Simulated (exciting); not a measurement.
# CdTe (F-43m) in exciting: further runs

The runs below take CdTe through optical spectrum by the Bethe-Salpeter equation, band structure, with PBE, AM05.

Program: exciting sodium. These are calculated values, not measurements. Logs are shortened: lines on timing, memory, paths and dates and some standing lists are left out, and cuts for length are marked.

**What was measured.**

From a printed reference work, data compilation, for a bulk crystal of CdTe at 0 K: band gap 1.607 eV.

The runs below are set against these values where they give the same quantity.

### 1 The crystal as given

Symmetry: F-43m, No. 216, cubic system. The conventional cell has a = 6.410 Å, b = 6.410 Å, c = 6.410 Å, α = 90.00°, β = 90.00°, γ = 90.00°. Te (site symmetry -43m) has 4 Cd at 2.78 Å as nearest neighbours. Cd (site symmetry -43m) is surrounded by 4 Te at 2.78 Å.

### 2 Optical spectrum by the Bethe-Salpeter equation, PBE

File run_exciting.py:

```python
import subprocess
import xml.etree.ElementTree as ET
from ase.io import read
from ase.units import Bohr

atoms = read("CdTe.xyz")
rmt = {'Te': 2.3, 'Cd': 2.3}  # bohr
tasks = """
<groundstate do="fromscratch" ngridk="5 5 5" rgkmax="7.5" gmaxvr="14" lmaxapw="10" lmaxmat="10" lmaxvr="8" xctype="GGA_PBE" stype="Gaussian" swidth="0.00018375" nempty="10" ValenceRelativity="iora*" epsengy="1e-05" epspot="1e-05" maxscl="60" outputlevel="normal"/>
<xs xstype="BSE" ngridk="4 4 4" ngridq="4 4 4" vkloff="0.097 0.273 0.493" nempty="30" gqmax="2" broad="0.007" scissor="0.036749" tevout="true">
  <energywindow intv="0 0.7" points="250"/>
  <screening screentype="full" nempty="50"/>
  <BSE bsetype="singlet" nstlbse="14 17 1 4"/>
  <qpointset>
    <qpoint>0 0 0</qpoint>
  </qpointset>
</xs>
"""

root = ET.Element("input")
ET.SubElement(root, "title").text = "CdTe"
structure = ET.SubElement(root, "structure", speciespath="./", tshift="false")
crystal = ET.SubElement(structure, "crystal", scale="1.0")
for vector in atoms.cell / Bohr:
    ET.SubElement(crystal, "basevect").text = " ".join(f"{x:.12f}" for x in vector)
symbols = atoms.get_chemical_symbols()
for element in dict.fromkeys(symbols):
    species = ET.SubElement(structure, "species", speciesfile=element + ".xml", rmt=str(rmt[element]))
    for symbol, position in zip(symbols, atoms.get_scaled_positions(wrap=False)):
        if symbol == element:
            ET.SubElement(species, "atom", coord=" ".join(f"{x:.12f}" for x in position))
root.extend(ET.fromstring("<tasks>" + tasks + "</tasks>"))
ET.indent(root)
ET.ElementTree(root).write("input.xml")
subprocess.run(["exciting_smp"], check=True)
```

File CdTe.xyz:

```xyz
2
Lattice="0.0000000000 3.2050000000 3.2050000000 3.2050000000 0.0000000000 3.2050000000 3.2050000000 3.2050000000 0.0000000000" Properties=species:S:1:pos:R:3 pbc="T T T"
Te     4.8075000000      4.8075000000      4.8075000000
Cd     0.0000000000      0.0000000000      0.0000000000
```

Potentials or basis: all-electron LAPW+lo, shipped species files, valence relativity iora*.

Run with:

```sh
$ OMP_NUM_THREADS=2 python run_exciting.py
```

The log of the run:

```text
================================================================================
EXCITING SODIUM started
[... 10 lines left out ...]

 Lattice vectors (cartesian) :
      0.0000000000      6.0565722333      6.0565722333
      6.0565722333      0.0000000000      6.0565722333
      6.0565722333      6.0565722333      0.0000000000

 Reciprocal lattice vectors (cartesian) :
     -0.5187080303      0.5187080303      0.5187080303
      0.5187080303     -0.5187080303      0.5187080303
      0.5187080303      0.5187080303     -0.5187080303

 Unit cell volume                           :     444.3351795368
 Brillouin zone volume                      :       0.5582502239

 Species :    1 (Te)
     parameters loaded from                 :    Te.xml
     name                                   :    tellurium
     nuclear charge                         :     -52.00000000
     electronic charge                      :      52.00000000
     atomic mass                            :  232600.57070000
     muffin-tin radius                      :       2.30000000
     # of radial points in muffin-tin       :     400

     atomic positions (lattice) :
       1 :   0.75000000  0.75000000  0.75000000

 Species :    2 (Cd)
     parameters loaded from                 :    Cd.xml
     name                                   :    cadmium
     nuclear charge                         :     -48.00000000
     electronic charge                      :      48.00000000
     atomic mass                            :  204912.71750000
     muffin-tin radius                      :       2.30000000
     # of radial points in muffin-tin       :     400

     atomic positions (lattice) :
       1 :   0.00000000  0.00000000  0.00000000

 Total number of atoms per unit cell        :       2

 Spin treatment                             :    spin-unpolarised

 Number of Bravais lattice symmetries       :      48
 Number of crystal symmetries               :      24

 k-point grid                               :       5    5    5
 Total number of k-points                   :      14
 k-point set is reduced with crystal symmetries

 R^MT_min * |G+k|_max (rgkmax)              :       7.50000000
 Species with R^MT_min                      :       1 (Te)
 Maximum |G+k| for APW functions            :       3.26086957
 Maximum |G| for potential and density      :      14.00000000

 G-vector grid sizes                        :      40    40    40
 Total number of G-vectors                  :   20539

 Maximum angular momentum used for
     APW functions                          :      10
     computing H and O matrix elements      :      10
     potential and density                  :       8
     inner part of muffin-tin               :       2

 Total nuclear charge                       :    -100.00000000
 Total electronic charge                    :     100.00000000
 Total core charge                          :      66.00000000
 Total valence charge                       :      34.00000000

 Number of empty states                     :      10
 Total number of valence states             :      28

 Maximum Hamiltonian size                   :     300
 Maximum number of plane-waves              :     274
 Total number of local-orbitals             :      26

 Exchange-correlation type                  :      20
     Perdew-Burke-Ernzerhof, Phys. Rev. Lett. 77, 3865 (1996)
     Generalised gradient approximation (GGA)

 Smearing scheme                            :    Gaussian
 Smearing width                             :       0.00018375

 Using multisecant Broyden potential mixing
[... 16 lines left out ...]
+ SCF iteration number :    1                                                  +
++++++++++++++++++++++++++++++++++++++++++++++++++++++++++++++++++++++++++++++++
 Total energy                               :    -12390.56419322
 _______________________________________________________________
 Fermi energy                               :         0.15980653
 Kinetic energy                             :     13057.51302192
 Coulomb energy                             :    -25117.15527927
 Exchange energy                            :      -325.53871135
 Correlation energy                         :        -5.38322450

 DOS at Fermi energy (states/Ha/cell)       :         0.00000000

 Electron charges :
     core                                   :        66.00000000
     core leakage                           :         0.00334601
     valence                                :        34.00000000
     interstitial                           :         4.91341023
     charge in muffin-tin spheres :
                  atom     1    Te          :        49.20238760
                  atom     2    Cd          :        45.88420217
     total charge in muffin-tins            :        95.08658977
     total charge                           :       100.00000000

 Estimated fundamental gap                  :         0.04050559
        valence-band maximum at    1      0.0000  0.0000  0.0000
     conduction-band minimum at    1      0.0000  0.0000  0.0000

++++++++++++++++++++++++++++++++++++++++++++++++++++++++++++++++++++++++++++++++
+ SCF iteration number :    2                                                  +
++++++++++++++++++++++++++++++++++++++++++++++++++++++++++++++++++++++++++++++++
 Total energy                               :    -12392.13247386
 _______________________________________________________________
 Fermi energy                               :         0.15843526
 Kinetic energy                             :     13056.44169517
 Coulomb energy                             :    -25117.61066472
 Exchange energy                            :      -325.57926959
 Correlation energy                         :        -5.38423473

 DOS at Fermi energy (states/Ha/cell)       :         0.00000000

 Electron charges :
     core                                   :        66.00000000
     core leakage                           :         0.00333759
     valence                                :        34.00000000
     interstitial                           :         4.91624944
     charge in muffin-tin spheres :
                  atom     1    Te          :        49.13352321
                  atom     2    Cd          :        45.95022735
     total charge in muffin-tins            :        95.08375056
     total charge                           :       100.00000000

 Estimated fundamental gap                  :         0.03561094
        valence-band maximum at    1      0.0000  0.0000  0.0000
     conduction-band minimum at    1      0.0000  0.0000  0.0000

 RMS change in effective potential (target) :  0.578136E-01  ( 0.100000E-04)
 Absolute change in total energy   (target) :   1.56828      ( 0.100000E-04)
 Charge distance                   (target) :  0.175634E-02  ( 0.100000E-04)

++++++++++++++++++++++++++++++++++++++++++++++++++++++++++++++++++++++++++++++++
+ SCF iteration number :    3                                                  +
++++++++++++++++++++++++++++++++++++++++++++++++++++++++++++++++++++++++++++++++
 Total energy                               :    -12392.47493725
 _______________________________________________________________
 Fermi energy                               :         0.15690208
 Kinetic energy                             :     13056.01390102
 Coulomb energy                             :    -25117.51976297
 Exchange energy                            :      -325.58450787
 Correlation energy                         :        -5.38456743
[... 387 lines left out ...]
 Electron charges :
     core                                   :        66.00000000
     core leakage                           :         0.00331636
     valence                                :        34.00000000
     interstitial                           :         4.93053313
     charge in muffin-tin spheres :
                  atom     1    Te          :        49.07678977
                  atom     2    Cd          :        45.99267710
     total charge in muffin-tins            :        95.06946687
     total charge                           :       100.00000000

 Estimated fundamental gap                  :         0.03115043
        valence-band maximum at    1      0.0000  0.0000  0.0000
     conduction-band minimum at    1      0.0000  0.0000  0.0000

 RMS change in effective potential (target) :  0.448370E-09  ( 0.100000E-04)
 Absolute change in total energy   (target) :  0.110181E-05  ( 0.100000E-04)
 Charge distance                   (target) :  0.322542E-09  ( 0.100000E-04)

++++++++++++++++++++++++++++++++++++++++++++++++++++++++++++++++++++++++++++++++
+ SCF iteration number :   16                                                  +
++++++++++++++++++++++++++++++++++++++++++++++++++++++++++++++++++++++++++++++++
 Total energy                               :    -12392.94375641
 _______________________________________________________________
 Fermi energy                               :         0.15054129
 Kinetic energy                             :     13055.10353204
 Coulomb energy                             :    -25117.08373747
 Exchange energy                            :      -325.57879755
 Correlation energy                         :        -5.38475343

 DOS at Fermi energy (states/Ha/cell)       :         0.00000000

 Electron charges :
     core                                   :        66.00000000
     core leakage                           :         0.00331636
     valence                                :        34.00000000
     interstitial                           :         4.93053313
     charge in muffin-tin spheres :
                  atom     1    Te          :        49.07678977
                  atom     2    Cd          :        45.99267710
     total charge in muffin-tins            :        95.06946687
     total charge                           :       100.00000000

 Estimated fundamental gap                  :         0.03115043
        valence-band maximum at    1      0.0000  0.0000  0.0000
     conduction-band minimum at    1      0.0000  0.0000  0.0000

 RMS change in effective potential (target) :  0.961815E-10  ( 0.100000E-04)
 Absolute change in total energy   (target) :  0.106611E-06  ( 0.100000E-04)
 Charge distance                   (target) :  0.442100E-10  ( 0.100000E-04)

++++++++++++++++++++++++++++++++++++++++++++++++++++++++++++++++++++++++++++++++
| Convergency criteria checked for the last 2 iterations                       +
| Convergence targets achieved. Performing final SCF iteration                 +
++++++++++++++++++++++++++++++++++++++++++++++++++++++++++++++++++++++++++++++++
 Total energy                               :    -12392.94375642
 _______________________________________________________________
 Fermi energy                               :         0.15054129
 Kinetic energy                             :     13055.10353204
 Coulomb energy                             :    -25117.08373747
 Exchange energy                            :      -325.57879755
 Correlation energy                         :        -5.38475343

 DOS at Fermi energy (states/Ha/cell)       :         0.00000000

 Electron charges :
     core                                   :        66.00000000
     core leakage                           :         0.00331636
     valence                                :        34.00000000
     interstitial                           :         4.93053313
     charge in muffin-tin spheres :
                  atom     1    Te          :        49.07678977
                  atom     2    Cd          :        45.99267710
     total charge in muffin-tins            :        95.06946687
     total charge                           :       100.00000000

 Estimated fundamental gap                  :         0.03115043
        valence-band maximum at    1      0.0000  0.0000  0.0000
     conduction-band minimum at    1      0.0000  0.0000  0.0000

++++++++++++++++++++++++++++++++++++++++++++++++++++++++++++++++++++++++++++++++
[... 9 lines left out ...]
| EXCITING SODIUM stopped                                                      =
================================================================================
```

Wall time 8.4 min (2 threads of Intel Xeon Platinum 8375C at 2.90GHz (Ice Lake), shared host); peak memory 0.39 GiB.

Results:

```
Band gap on the k mesh, mean-field level          : 0.85 eV, direct
All electrons inside the program's atomic spheres : Te 49.08; Cd 45.99 (radii Te 2.3, Cd 2.3 bohr)
```

Dielectric function (mean over the directions given):
| energy (eV) | real part | imaginary part |
| --- | --- | --- |
| 0.30 | 7.29 | 0.05 |
| 0.91 | 7.60 | 0.16 |
| 1.52 | 8.37 | 0.37 |
| 2.21 | 10.67 | 1.54 |
| 2.82 | 9.59 | 4.49 |
| 3.50 | 9.69 | 10.83 |
| 4.11 | 3.54 | 9.34 |
| 4.80 | 3.84 | 9.29 |
| 5.41 | -1.18 | 10.17 |
| 6.10 | -1.39 | 5.66 |
| 6.70 | -1.48 | 5.97 |
| 7.31 | -2.74 | 4.39 |
| 8.00 | -2.49 | 3.41 |
| 8.61 | -2.45 | 2.23 |
| 9.30 | -1.82 | 1.38 |
| 9.90 | -1.57 | 1.00 |
| 10.59 | -1.11 | 0.76 |
| 11.20 | -0.95 | 0.70 |
| 11.89 | -0.78 | 0.34 |
| 12.50 | -0.56 | 0.20 |
| 13.11 | -0.31 | 0.12 |
| 13.79 | -0.12 | 0.11 |
| 14.40 | -0.02 | 0.11 |
| 15.09 | 0.08 | 0.07 |
| 15.70 | 0.16 | 0.05 |
| 16.38 | 0.25 | 0.04 |
| 16.99 | 0.32 | 0.02 |
| 17.68 | 0.38 | 0.02 |
| 18.29 | 0.43 | 0.01 |
| 18.97 | 0.48 | 0.01 |

Caveat: the k mesh is far too coarse for exciton binding energies, which come out too large; the scissor shift is a trial value, not fitted to this crystal; spectra need much finer meshes, so this one isn't converged; spin-orbit coupling is left out, which moves the levels of the heavy elements.

### 3 Band structure, AM05 (cell strained at random at fixed volume)

File input.xml:

```xml
<input>
  <title>CdTe</title>
  <structure speciespath="./" tshift="false">
    <crystal scale="8.4323827444">
      <basevect>0.004406322174 0.703677908093 0.710505444017</basevect>
      <basevect>0.729412156278 -0.019500810527 0.734412352613</basevect>
      <basevect>0.709709876744 0.707882761258 0.000201469008</basevect>
    </crystal>
    <species speciesfile="Te.xml" rmt="2.3">
      <atom coord="0.750000000000 0.750000000000 0.750000000000"/>
    </species>
    <species speciesfile="Cd.xml" rmt="2.3">
      <atom coord="0.000000000000 0.000000000000 0.000000000000"/>
    </species>
  </structure>
  <groundstate do="fromscratch" ngridk="2 2 2" rgkmax="8" gmaxvr="14" lmaxapw="10" lmaxmat="10" lmaxvr="8" stype="Methfessel-Paxton 1" swidth="0.02" nempty="10" ValenceRelativity="iora*" epsengy="1e-05" epspot="1e-05" maxscl="60" outputlevel="low">
    <libxc exchange="XC_GGA_X_AM05" correlation="XC_GGA_C_AM05"/>
  </groundstate>
  <properties>
    <bandstructure>
      <plot1d>
        <path steps="60">
          <point coord="0 0.5 0" label="X"/>
          <point coord="0 0 0" label="G"/>
          <point coord="-0.5 -0.5 -0.5" label="Y" breakafter="true"/>
          <point coord="-0.5 0 -0.5" label="L"/>
          <point coord="0 0 0" label="G"/>
          <point coord="0 0 0.5" label="Z" breakafter="true"/>
          <point coord="0 0.5 0.5" label="N"/>
          <point coord="0 0 0" label="G"/>
          <point coord="-0.5 -0.5 0" label="M" breakafter="true"/>
          <point coord="-0.5 0 0" label="R"/>
          <point coord="0 0 0" label="G"/>
        </path>
      </plot1d>
    </bandstructure>
    <chargedensityplot>
      <plot3d>
        <box grid="23 24 23">
          <origin coord="0 0 0"/>
          <point coord="1 0 0"/>
          <point coord="0 1 0"/>
          <point coord="0 0 1"/>
        </box>
      </plot3d>
    </chargedensityplot>
    <elfplot>
      <plot3d>
        <box grid="23 24 23">
          <origin coord="0 0 0"/>
          <point coord="1 0 0"/>
          <point coord="0 1 0"/>
          <point coord="0 0 1"/>
        </box>
      </plot3d>
    </elfplot>
    <exccplot>
      <plot3d>
        <box grid="23 24 23">
          <origin coord="0 0 0"/>
          <point coord="1 0 0"/>
          <point coord="0 1 0"/>
          <point coord="0 0 1"/>
        </box>
      </plot3d>
    </exccplot>
  </properties>
</input>
```

Potentials or basis: all-electron LAPW+lo, shipped species files, valence relativity iora*.

Run with:

```sh
$ OMP_NUM_THREADS=1 exciting_smp
```

It took 81 s on 1 thread of Arm Neoverse V1, shared host; peak memory 0.15 GiB.

These settings aren't checked as converged (typed here: ngridk = 2 × 2 × 2; swidth = 0.02): the numbers below hold their error.

What came out:

```
Band gap on the k mesh  : 0.66 eV, direct
Band gap along the path : 0.66 eV, direct
```

Caveat: the k mesh is coarse (spacing up to 0.86 Å⁻¹), so the values aren't converged; spin-orbit coupling is left out, which moves the levels of the heavy elements.

### 4 For comparison

An earlier run on the cell as given: functional PBE; potentials or basis all-electron LAPW+lo, shipped species files, valence relativity iora*; rgkmax 8; k mesh 7 × 7 × 7; occupations fermi-dirac, width 0.05 eV; no spin polarisation.

- Band gap on the k mesh: 0.86 eV, direct
- All electrons inside the program's atomic spheres: Te 49.04; Cd 45.97 (radii Te 2.29, Cd 2.29 bohr)

### 5 Against experiment

Step 2. Measured gap of CdTe: 1.607 eV (0 K; a printed reference work, data compilation). This calculation gives 0.85 eV (-0.76 eV). Spin-orbit coupling on Cd, Te is left out. The value is that of PBE, without temperature or zero-point motion. Semilocal functionals fall short of measured gaps as a rule.
